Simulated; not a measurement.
SeO2 — ¹⁷O NMR of the central transition

Cell: a computed structure from the Materials Project (it need not be an observed phase), taken as it stands.

Space group P4_2/mbc (No. 135); a = 8.3719, c = 5.0826 Å.

```csv
site,Wyckoff,site symmetry,x,y,z
Se,8h,m..,0.2926,0.3646,0.5000
O9,8h,m..,0.3262,0.5572,0.5000
O17,8g,..2,0.1391,0.3609,0.2500
```

One atom of each set is listed.

Computed with an electronic-structure code: DFT, r2SCAN, plane waves and PAW, scalar-relativistic, 500 eV cutoff, Γ-centred 3×3×5 k-points, Fermi–Dirac smearing 0.02 eV.

¹⁷O has I = 5/2 and Q = -25.58 mb (Pyykkö 2018); at 7.05 T its Larmor frequency is ν₀ = 40.7 MHz. Only the quadrupole interaction is simulated: positions count from each site's isotropic chemical shift, and shift anisotropy, dipolar and J coupling are left out.

Question: What does the ¹⁷O spectrum (static powder) show for each site?

Answer: 

```json
{"site": "O9", "first shell": "1 Se at 1.64 Å", "C_Q (MHz)": "-8.64", "η": "0.29", "P_Q (MHz)": "8.76", "δ_QIS (ppm)": "-278", "breadth (kHz)": "72.1"}
{"site": "O17", "first shell": "2 Se at 1.81 Å, angle 121°", "C_Q (MHz)": "-9.16", "η": "0.98", "P_Q (MHz)": "10.5", "δ_QIS (ppm)": "-402", "breadth (kHz)": "123"}
```

δ_QIS = −(ν_Q²/30ν₀²)[I(I+1) − 3/4](1 + η²/3) × 10⁶ ppm with ν_Q = 3|C_Q|/[2I(2I−1)]; it falls as 1/B₀² in ppm, and the breadth as 1/B₀ in kHz.

At O9 V_zz points along its bond to Se (within 2°).

The largest force is 0.3 eV/Å, so the atoms aren't at the calculated equilibrium and relaxing them would move these values.

Cost: the run behind this (24 atoms in its input) took 1.7 min of wall time on one thread of Arm Neoverse V1. The command was `dft run input.yaml --threads 1 --pin off --max-ram 2560MiB --backend cpu --events-out ev --progress --plain --runs-dir out`. The host was shared, so the time is rough. The program was a development build.
